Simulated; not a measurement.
Geometry optimisation: input, command and trajectory.

```yaml
crystal:
  lattice:
    - [-1.5862928517, 1.5862928517, 2.2440995129]
    - [1.5862928517, -1.5862928517, 2.2440995129]
    - [1.5862928517, 1.5862928517, -2.2440995129]
  atoms:
    - { symbol: Hf, position: [0.0, 0.0, 0.0] }
basis:
  ecutwfc: 420
kpoints:
  mp_grid: { grid: [16, 16, 16] }
hamiltonian:
  xc: pbe
scf:
  occupations: { method: gaussian, width: 0.1 }
output:
  forces: true
  stress: true
  eigenvalues: true
relax:
  adjacent_minimum: "off"
  f_tol: 0.025
  max_steps: 70
  cell: { stress_tol: 0.12 }
```

```bash
dft run input.yaml --threads 2 --pin off --max-ram 5120MiB --backend cpu --events-out ev --progress --plain --runs-dir out
```

Method: DFT PBE, scalar-relativistic, plane waves, PAW.

Of 4 frames 4 are shown, positions in Å and forces in eV/Å; the SCF threshold varies from step to step. Steps run on the plane waves of an earlier cell, with a Pulay correction in the pressure. The basis is chosen afresh for the last frame, the zero of the energies, and can be on the way; energy and pressure step there, also at an unchanged geometry. The mark taken_back stands on steps that the optimiser undid.

```xyz
1
Lattice="-1.5863 1.5863 2.2441 1.5863 -1.5863 2.2441 1.5863 1.5863 -2.2441" Properties=species:S:1:pos:R:3:forces:R:3 pbc="T T T" step=1 free_energy_over_end_meV_per_atom=0.01 pressure_GPa=-0.14
Hf    0.0000    0.0000    0.0000    0.0000    0.0000    0.0000
1
Lattice="-1.5849 1.5849 2.2418 1.5849 -1.5849 2.2418 1.5849 1.5849 -2.2418" Properties=species:S:1:pos:R:3:forces:R:3 pbc="T T T" step=2 free_energy_over_end_meV_per_atom=0.00 pressure_GPa=0.15 taken_back
Hf    0.0000    0.0000    0.0000    0.0000    0.0000    0.0000
1
Lattice="-1.5857 1.5857 2.2430 1.5857 -1.5857 2.2430 1.5857 1.5857 -2.2430" Properties=species:S:1:pos:R:3:forces:R:3 pbc="T T T" step=3 free_energy_over_end_meV_per_atom=-0.01 pressure_GPa=-0.01
Hf    0.0000    0.0000    0.0000    0.0000    0.0000    0.0000
1
Lattice="-1.5857 1.5857 2.2430 1.5857 -1.5857 2.2430 1.5857 1.5857 -2.2430" Properties=species:S:1:pos:R:3:forces:R:3 pbc="T T T" step=4 free_energy_over_end_meV_per_atom=0.00 pressure_GPa=-0.01
Hf    0.0000    0.0000    0.0000    0.0000    0.0000    0.0000
```

Time: 11 s on 2 threads of Intel(R) Xeon(R) Platinum 8488C (Sapphire Rapids), with other jobs on the host, peak memory 0.46 GiB.

Spin–orbit coupling is left out, which can shift energies with elements as heavy as these.